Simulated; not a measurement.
Runs of the program on CaFe2P2. The structure is tetragonal, space group I4/mmm (No. 139). Conventional cell: a = 3.855 Å, b = 3.855 Å, c = 9.985 Å, α = 90.00°, β = 90.00°, γ = 90.00°. Around Fe (site symmetry -4m2) lie 4 P at 2.24 Å. Around Ca (site symmetry 4/mmm) lie 8 P at 3.04 Å and 8 Fe at 3.15 Å. P (site symmetry 4mm) is surrounded by 4 Fe at 2.24 Å.

| spin | fixed moment (μB) | pressure (GPa) | moment (μB) | largest force (eV/Å) |
| --- | --- | --- | --- | --- |
| collinear, ferromagnetic start | 7.5 | 20.5 | 7.50 | 2.18 |
| collinear, ferromagnetic start | 4.5 | 5.9 | 4.50 | 1.16 |
| collinear, ferromagnetic start | 1.5 | -3.5 | 1.50 | (a) |
| collinear, ferromagnetic start | 6.0 | (b) | 6.00 | 1.79 |
| collinear, program default start | 0.0 | -4.9 | 0.00 | 0.86 |
| collinear, ferromagnetic start | 9.0 | 29.4 | 9.00 | 2.41 |
| collinear, ferromagnetic start | 12.0 | 48.7 | 12.00 | 3.66 |
| collinear, ferromagnetic start | 3.0 | 0.7 | 3.00 | (c) |

Alike in all rows: task single point; level PBE; potentials or basis built-in PAW; cell as given; k mesh 8 × 8 × 8; cutoff (eV) 420; smearing fermi-dirac 0.05 eV.

Task: Fill in the values left out.

Result: (a) 0.29; (b) 12.5; (c) 0.15.

Caveats: the total moment is fixed, so each spin has its own Fermi level; the thresholds are loose for stress; forces of over 1 eV/Å show positions far from the minimum, so gaps and moduli don't describe the material at rest (some runs); the pressure on the cell as given is tens of GPa (some runs).

Timing: 8 timed runs behind this (PBE single point; inputs of 5 atoms) took 4.9 to 15 s of wall time each (median 13 s), on 2 threads of Arm Neoverse V2. Launch command: `dft run input.yaml --threads 2 --pin off --max-ram 5632MiB --backend cpu --events-out ev --progress --plain --runs-dir out`. The hosts were shared with other jobs. The program was a development build.
